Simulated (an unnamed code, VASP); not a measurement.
# One calculation of AgCl, two programs

The input INCAR:

```
SYSTEM = AgCl
PREC = Accurate
ENCUT = 520
EDIFF = 1E-6
ISMEAR = 0
SIGMA = 0.1
LREAL = .FALSE.
LASPH = .TRUE.
NELM = 60
ALGO = Normal
ISIF = 2
LWAVE = .FALSE.
LCHARG = .TRUE.
GGA = PS
LELF = .TRUE.
LVHAR = .TRUE.
NBANDS = 16
```

KPOINTS

```
regular mesh
0
G
  6 6 6
  0 0 0
```

File POSCAR:

```
AgCl
1.0
    0.0000000000      2.7731500000      2.7731500000
    2.7731500000      0.0000000000      2.7731500000
    2.7731500000      2.7731500000      0.0000000000
Ag Cl
1 1
Direct
    0.5000000000      0.5000000000      0.5000000000
    0.0000000000      0.0000000000      0.0000000000
```

Input for the unnamed code:

```yaml
crystal:
  lattice:
    - [0.0, 2.77315, 2.77315]
    - [2.77315, 0.0, 2.77315]
    - [2.77315, 2.77315, 0.0]
  atoms:
    - { symbol: Ag, position: [0.5, 0.5, 0.5] }
    - { symbol: Cl, position: [0.0, 0.0, 0.0] }
basis:
  ecutwfc: 420
kpoints:
  mp_grid: { grid: [6, 6, 6] }
hamiltonian:
  xc: pbesol
scf:
  occupations: { method: gaussian, width: 0.1 }
output:
  forces: true
  stress: true
  eigenvalues: true
```

Alike in both runs: task single point; functional PBEsol; k mesh 6 × 6 × 6; occupations gaussian, width 0.1 eV; no spin polarisation.

|  | VASP | unnamed code |
| --- | --- | --- |
| version | VASP 6.6.1 | unnamed code |
| potentials or method | VASP PAW PBE potentials, release 64 (Ag, Cl) | scalar-relativistic, plane waves, PAW |
| plane-wave cutoff (eV) | 520 | 420 |
| valence electrons in the cell | 18 | 26 |

The unnamed code gave:

```
gap on the k mesh at the Fermi level (eV) : 0.73
least direct gap on the mesh (eV)         : 3.06
pressure (GPa)                            : -2.6
```

Task: What did VASP give for the same quantities?

Result: gap on the k mesh at the Fermi level (eV): 0.73; least direct gap on the mesh (eV): 3.06; pressure (GPa): -2.7.

With one functional, cell and mesh, what is left measures potentials, basis and numerics. The two sets of potentials don't hold the same shells in valence.

Caveats: the PAW data sets were made with another functional, which shifts forces and pressure a little (VASP). A k mesh can miss the band edges. As with any semilocal functional, this PBEsol gap is likely too small.

Cost of the runs:

|  | unnamed code | VASP |
| --- | --- | --- |
| wall time | 0.77 s | not given |
| run on | 4 threads | 1 core |
| processor | AMD EPYC 7R43 (Zen 3) | AMD EPYC 7R13 (Zen 3) |
| launch command | `dft run input.yaml --threads 4 --pin off --max-ram 5120MiB --backend cpu --events-out ev --progress --plain --runs-dir out` | `mpirun -np 1 vasp_std > vasp.out` |

Each time is that of a single run on a host shared with other jobs, which can slow it. A time includes anything else that the run computed. The unnamed code was a development build.
